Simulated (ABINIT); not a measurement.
# Ti2O (P-3m1) in ABINIT: notebook

One crystal, Ti2O, is run at these levels: PBEsol, r2SCAN; tasks: single point.

Program: ABINIT 10.8.3 (patched build). These are calculated values, not measurements. Logs are shortened: lines on timing, memory, paths and dates and some standing lists are left out, and cuts for length are marked. The log counts tension as positive stress, the text compression.

### Step 1. The cell of the first run

The structure is trigonal, space group P-3m1 (No. 164). The conventional cell has a = 2.958 Å, b = 2.958 Å, c = 4.775 Å, α = 90.00°, β = 90.00°, γ = 120.00°. Ti (site symmetry 3m) has 3 O at 2.17 Å as nearest neighbours. O (site symmetry -3m) has 6 Ti at 2.17 Å as nearest neighbours.

### Step 2. Single point, PBEsol (cell stretched)

File run.abi:

```
pp_dirpath "./"
pseudos "Ti.GGA_PBE-JTH.xml, O.GGA_PBE-JTH.xml"

acell 5.5894651216 5.5894651218 9.0234805502
rprim
     1.0000000000     0.0000000000     0.0000000000
    -0.5000000000     0.8660254038     0.0000000000
     0.0000000000     0.0000000000     1.0000000000
ntypat 2
znucl 22 8
natom 3
typat 1 1 2
xcart
    -0.0000000003     3.2270791928     6.5082755816
     2.7947325611     1.6135395962     2.5152049686
     0.0000000000     0.0000000000     0.0000000000
chkprim 0
chksymtnons 0
tolsym 1.0e-6

ecut 23.0
pawecutdg 45.0
pawxcdev 0

kptopt 1
ngkpt 8 8 4
nshiftk 1
shiftk 0.0 0.0 0.0

ixc -116133

nband 19
occopt 3
tsmear 0.05 eV

nstep 100
tolvrs 1.0e-9

iomode 3
prtwf 0
prtden 0
prteig 0
prtebands 0
enunit 1
```

Potentials or basis: JTH PAW PBE v2.0.

Started as:

```
> abinit run.abi > log 2>&1
```

run.abo:

```text
.Version 10.8.3 of ABINIT
 Symmetries : space group P-3 m 1 (#164); Bravais hP (primitive hexag.)
================================================================================
 Values of the parameters that define the memory need of the present run
     intxc =       0    ionmov =       0      iscf =      17    lmnmax =      18
     lnmax =       6     mgfft =      40  mpssoang =       3    mqgrid =    3001
     natom =       3  nloc_mem =       2    nspden =       1   nspinor =       1
    nsppol =       1      nsym =      12    n1xccc =       1    ntypat =       2
    occopt =       3   xclevel =       2
       mpw =        1301          nfft =       29160          nkpt =          35
 PAW method is used; the additional fine FFT grid is defined by:
   mgfftf=        60    nfftf =     77760
================================================================================
================================================================================

--------------------------------------------------------------------------------
------------- Echo of variables that govern the present computation ------------
--------------------------------------------------------------------------------
 -outvars: echo values of preprocessed input variables --------
            acell      5.5894651216E+00  5.5894651218E+00  9.0234805502E+00 Bohr
              amu      4.78800000E+01  1.59994000E+01
          chkprim           0
      chksymtnons           0
             ecut      2.30000000E+01 Hartree
           enunit           1
              ixc     -116133
         kptrlatt        8    0    0      0    8    0      0    0    4
          kptrlen      3.60939222E+01
            natom           3
            nband          19
            ngfft          27      27      40
          ngfftdg          36      36      60
             nkpt          35
            nstep         100
             nsym          12
           ntypat           2
           occopt           3
        pawecutdg      4.50000000E+01 Hartree
         pawxcdev           0
           prtden           0
        prtebands           0
           prteig           0
            prtwf           0
            rprim      1.0000000000E+00  0.0000000000E+00  0.0000000000E+00
                      -5.0000000000E-01  8.6602540380E-01  0.0000000000E+00
                       0.0000000000E+00  0.0000000000E+00  1.0000000000E+00
          spgroup         164
           tolsym      1.00000000E-06
           tolvrs      1.00000000E-09
           tsmear      1.83746611E-03 Hartree
            typat      1  1  2
           useylm           1
           xangst     -3.5278499186E-11  1.7076967654E+00  3.4440311177E+00
                       1.4789087807E+00  8.5384838271E-01  1.3309891492E+00
                       0.0000000000E+00  0.0000000000E+00  0.0000000000E+00
            xcart     -6.6666701594E-11  3.2270791928E+00  6.5082755816E+00
                       2.7947325608E+00  1.6135395964E+00  2.5152049686E+00
[... 143 lines left out ...]
    3      0.00000000000000     0.00000000000000     0.00000000000000

 cartesian forces (hartree/bohr) at end:
    1      0.00000000000000     0.00000000000000     0.02552340200502
    2      0.00000000000000    -0.00000000000000    -0.02552340200502
    3     -0.00000000000000    -0.00000000000000    -0.00000000000000
 frms,max,avg= 1.2031847E-02 2.5523402E-02   0.000E+00  0.000E+00  0.000E+00 h/b

 cartesian forces (eV/Angstrom) at end:
    1      0.00000000000000     0.00000000000000     1.31246610101745
    2      0.00000000000000    -0.00000000000000    -1.31246610101745
    3     -0.00000000000000    -0.00000000000000    -0.00000000000000
 frms,max,avg= 6.1870245E-01 1.3124661E+00   0.000E+00  0.000E+00  0.000E+00 e/A
 length scales=  5.589465121600  5.589465121800  9.023480550200 bohr
              =  2.957817561481  2.957817561587  4.775020266953 angstroms
 Fermi (or HOMO) energy (eV) =   9.36254   Average Vxc (eV)= -11.99419
 Eigenvalues (   eV  ) for nkpt=  35  k points:
 kpt#   1, nband= 19, wtk=  0.00391, kpt=  0.0000  0.0000  0.0000 (reduced coord)
 -47.63158  -47.47248  -24.41213  -23.72197  -23.72197  -23.61831  -23.60732  -23.60732
 -11.46250    1.89186    3.73623    3.73623    5.55118    8.90763    9.66691    9.74739
   9.74739   10.21727   10.21735
 prteigrs : prtvol=0 or 1, do not print more k-points.

--- !EnergyTerms
iteration_state     : {dtset: 1, }
comment             : Components of total free energy in Hartree
kinetic             :  2.31278345247645E+01
hartree             :  2.39836304481023E+01
xc                  : -9.41263118852906E+00
Ewald energy        : -1.03315553238557E+02
psp_core            :  6.82995336854367E+00
local_psp           : -7.53819569933660E+01
PAW spherical_terms :  7.58958464680310E-01
internal            : -1.33409764614361E+02
'-kT*entropy'       : -3.28268192711287E-04
total_energy        : -1.33410092882554E+02
total_energy_eV     : -3.63027356653938E+03
...

--- !EnergyTermsDC
iteration_state     : {dtset: 1, }
comment             : '"Double-counting" decomposition of free energy'
band_energy         : -1.60391531380015E+01
Ewald energy        : -1.03315553238557E+02
psp_core            :  6.82995336854367E+00
xc_dc               : -2.22688990614137E+01
PAW spherical_terms :  1.38388829757798E+00
internal            : -1.33409763771851E+02
'-kT*entropy'       : -3.28268192711287E-04
total_energy_dc     : -1.33410092040043E+02
total_energy_dc_eV  : -3.63027354361350E+03
...

--- !EnergyTermsWithPAWCore
iteration_state     : {dtset: 1, }
comment             : 'Components of total free energy, including PAW core contributions'
Total energy        : -1.78087327435438E+03
Total energy DC     : -1.78087327351187E+03
Total energy (eV)   : -4.84600305236020E+04
Total energy DC (eV): -4.84600305006761E+04
...

 Cartesian components of stress tensor (hartree/bohr^3)
  sigma(1 1)=  1.42097098E-04  sigma(3 2)=  0.00000000E+00
  sigma(2 2)=  1.42097095E-04  sigma(3 1)=  0.00000000E+00
  sigma(3 3)=  1.59008989E-05  sigma(2 1)=  5.80865693E-13

-Cartesian components of stress tensor (GPa)         [Pressure= -2.9430E+00 GPa]
- sigma(1 1)=  4.18064097E+00  sigma(3 2)=  0.00000000E+00
- sigma(2 2)=  4.18064088E+00  sigma(3 1)=  0.00000000E+00
- sigma(3 3)=  4.67820597E-01  sigma(2 1)=  1.70896587E-08

== END DATASET(S) ==============================================================
================================================================================

 -outvars: echo values of variables after computation  --------
            acell      5.5894651216E+00  5.5894651218E+00  9.0234805502E+00 Bohr
           etotal     -1.3341009204E+02
            fcart      1.2846286909E-28  4.4500843226E-28  2.5523402005E-02
                       3.2115717271E-28 -3.3375632419E-28 -2.5523402005E-02
                      -4.4962004180E-28 -1.1125210807E-28 -0.0000000000E+00
            rprim      1.0000000000E+00  0.0000000000E+00  0.0000000000E+00
                      -5.0000000000E-01  8.6602540380E-01  0.0000000000E+00
                       0.0000000000E+00  0.0000000000E+00  1.0000000000E+00
           strten      1.4209709840E-04  1.4209709538E-04  1.5900898888E-05
                       0.0000000000E+00  0.0000000000E+00  5.8086569276E-13
           xangst     -3.5278499186E-11  1.7076967654E+00  3.4440311177E+00
                       1.4789087807E+00  8.5384838271E-01  1.3309891492E+00
                       0.0000000000E+00  0.0000000000E+00  0.0000000000E+00
             xred      3.3333333333E-01  6.6666666667E-01  7.2126000000E-01
                       6.6666666667E-01  3.3333333333E-01  2.7874000000E-01
                       0.0000000000E+00  0.0000000000E+00  0.0000000000E+00
 Calculation completed.
```

It took 47 s on 1 thread of Arm Neoverse V1, shared host; peak memory 0.13 GiB.

What came out:

```yaml
Free_energy: -3630.2735 eV
Pressure: -2.9 GPa
Largest_force: 1.312 eV/Å
Band_gap_on_the_k_mesh: none (metal or under the smearing width)
Valence_electrons_inside_the_program's_atomic_spheres: Ti 10.25; O 4.57
```

Forces on the atoms (eV/Å):
```
Ti   0.000  0.000  1.312
Ti   0.000  0.000 -1.312
O    0.000  0.000  0.000
```

Caveat: the PAW data sets were made with another functional, which shifts forces and pressure a little; semilocal functionals often make such compounds metallic where correlation or magnetic order opens a gap, which also shifts bond lengths.

[end of part 1 of 2]
